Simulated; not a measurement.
## KAlO$_{2}$ in the program, single run

input.yaml:

```yaml
crystal:
  lattice:
    - [0.0, 3.917105, 3.917105]
    - [3.917105, 0.0, 3.917105]
    - [3.917105, 3.917105, 0.0]
  atoms:
    - { symbol: Al, position: [0.125, 0.125, 0.125], spin: 0.2 }
    - { symbol: Al, position: [0.875, 0.875, 0.875], spin: 0.2 }
    - { symbol: K, position: [0.375, 0.375, 0.375], spin: 0.2 }
    - { symbol: K, position: [0.625, 0.625, 0.625], spin: 0.2 }
    - { symbol: O, position: [0.0, 0.0, 0.0], spin: 0.2 }
    - { symbol: O, position: [0.5, 0.0, 0.0], spin: 0.2 }
    - { symbol: O, position: [0.0, 0.0, 0.5], spin: 0.2 }
    - { symbol: O, position: [0.0, 0.5, 0.0], spin: 0.2 }
  symmetry: { tolerance: 0.0003 }
kpoints:
  mp_grid: { grid: [4, 4, 4], shift: [0, 0, 0] }
magnetization:
  spin_polarized: true
scf:
  occupations: { method: fermi_dirac }
hamiltonian:
  pseudopotentials: { kind: paw }
  xc: pbesol
basis:
  ecutwfc: 420
output:
  forces: true
  stress: true
  eigenvalues: true
  write_density: true
  write_potential: true
  elf: true
  volumetric_format: npy
```

Run with:

```bash
dft run input.yaml --threads 1 --pin off --max-ram 2560MiB --backend cpu --events-out ev --progress --plain --runs-dir out
```

Origin of the cell: a database entry, scaled a little.

The smearing width isn't typed, so it takes its default of 0.1 eV.

Output (shortened):

```
SCF iter   1: F=—  HF=-6335.389888 eV  Δρ=3.56e-2  dr2=3.66e0  dr2_m=1.86e-1  M=0.000 μB ∫|m|=0.117 μB
SCF iter   2: F=—  HF=-6334.695036 eV  Δρ=2.34e-2  dr2=1.64e0  dr2_m=9.53e-2  M=0.000 μB ∫|m|=0.089 μB  defer=34
SCF iter   3: F=—  HF=-6334.158464 eV  Δρ=1.07e-2  dr2=1.35e-1  dr2_m=4.89e-2  M=0.000 μB ∫|m|=0.068 μB  defer=34
SCF iter   4: F=—  HF=-6334.169417 eV  Δρ=6.24e-3  dr2=2.99e-2  dr2_m=2.53e-2  M=0.000 μB ∫|m|=0.053 μB  defer=34
SCF iter   5: F=—  HF=-6334.180165 eV  Δρ=3.84e-3  dr2=2.11e-3  dr2_m=1.31e-2  M=0.000 μB ∫|m|=0.041 μB  defer=34
SCF iter   6: F=—  HF=-6334.183796 eV  Δρ=2.54e-3  dr2=2.06e-4  dr2_m=6.86e-3  M=0.000 μB ∫|m|=0.032 μB  defer=34
SCF iter   7: F=—  HF=-6334.185709 eV  Δρ=1.83e-3  dr2=1.41e-5  dr2_m=3.61e-3  M=0.000 μB ∫|m|=0.026 μB  defer=34
SCF iter   8: F=—  HF=-6334.186511 eV  Δρ=1.33e-3  dr2=7.87e-6  dr2_m=1.92e-3  M=0.000 μB ∫|m|=0.020 μB  defer=34
SCF iter   9: F=—  HF=-6334.187365 eV  Δρ=6.93e-5  dr2=3.24e-7  dr2_m=4.65e-6  M=-0.000 μB ∫|m|=0.003 μB  defer=34
SCF iter  10: F=—  HF=-6334.187817 eV  Δρ=3.27e-5  dr2=2.16e-7  dr2_m=6.85e-7  M=-0.000 μB ∫|m|=0.001 μB
SCF iter  11: F=—  HF=-6334.187818 eV  Δρ=1.62e-5  dr2=6.54e-7  dr2_m=6.91e-9  M=0.000 μB ∫|m|=0.000 μB
SCF iter  12: F=—  HF=-6334.187818 eV  Δρ=9.19e-7  dr2=8.07e-10  dr2_m=5.50e-10  M=0.000 μB ∫|m|=0.000 μB
SCF iter  13: F=-6334.187818 eV  HF=-6334.187818 eV  Δρ=2.52e-7  dr2=1.16e-10  dr2_m=3.39e-11  M=0.000 μB ∫|m|=0.000 μB
WARN: the starting moments were not kept: the SCF closed with an absolute magnetisation of 5.0e-6 μB, where they sum to 1.6 μB in size (8 sites). That is at most 0.1 of that sum. Measured as […]
SCF 1 converged in 13 iterations: F = -6334.187818 eV  dr2 = 1.16e-10
SCF converged after 13 iterations
Magnetization: 0.0000 μB (24.0000 up, 24.0000 down)
Absolute magnetization: 0.0000 μB (∫|ρ↑−ρ↓|, with the PAW one-centre terms)
Spin contamination: 0.0000 ħ² per cell (⟨S²⟩ above its minimum at these occupations)
Per-site moments (μB) at R_I (Å): [(-6.192e-8, 0.699664), (-6.192e-8, 0.699664), (-5.907e-8, 1.339755), (-5.907e-8, 1.339755), (3.876e-8, 0.699664), (3.876e-8, 0.699664), (3.876e-8, 0.699664), (3.876e-8, 0.699664)]
Free energy (F): -6334.187818 eV
Harris-Foulkes:  -6334.187818 eV  (|F-HF|=3.00e-11)
Internal energy: -6334.187818 eV  (E = F + TS)
E sigma→0 (E₀):  -6334.187818 eV
Entropy (-TS):   -0.000000 eV (-0.000 meV/atom)
Fermi energy:    6.391828 eV
--- Per-component energies (eV) ---
  E_band       = -237.758824
  E_kinetic    = 1273.311535
  E_local      = -2619.476198  (includes V_loc(G=0)·N_el)
  E_nonlocal   = 242.899911
  E_hartree    = 922.763348
  E_xc         = -643.075328
  E_vxc        = -766.980779  (∫ρ·V_xc dr)
  E_paw        = -3046.578382  (= ΣΔE_a)
  E_vpaw       = -213.050063  (= ΣTr[D̂ρ^β])
  E_aug_tail   = 0.009906  (compensation charges beyond the density's cutoff)
  E_ewald      = -2464.437811
  E_core_change = 0.395200  (= ΣΔE_core)
  E_smearing   = -0.000000  (= −TS)
  Σ components = -6334.187818   (vs F -6334.187818, Δ=0.00e0)
--- Forces (eV/Å), atoms counted from 1 ---
  atom   1  Al     0.000000     0.000000    -0.000000
  atom   2  Al     0.000000    -0.000000     0.000000
  atom   3  K      0.000000    -0.000000    -0.000000
  atom   4  K     -0.000000    -0.000000    -0.000000
  atom   5  O      0.000000    -0.000000    -0.000000
  atom   6  O      0.000000    -0.000000     0.000000
  atom   7  O      0.000000    -0.000000     0.000000
  atom   8  O      0.000000    -0.000000     0.000000
  max |Σ_I F_I| component: 1.27e-17 eV/Å
--- Stress (GPa, compression-positive) ---
        6.876619       0.000000       0.000000
       -0.000000       6.876619      -0.000000
       -0.000000       0.000000       6.876619
  P = ⅓ Tr σ = 6.8766 GPa (68.766 kbar)
```

Caveats: a starting moment was lost.

It ran for 6.4 s on 1 thread of Arm Neoverse V2, on a shared host, peak memory 0.39 GiB, from the program's own first density.
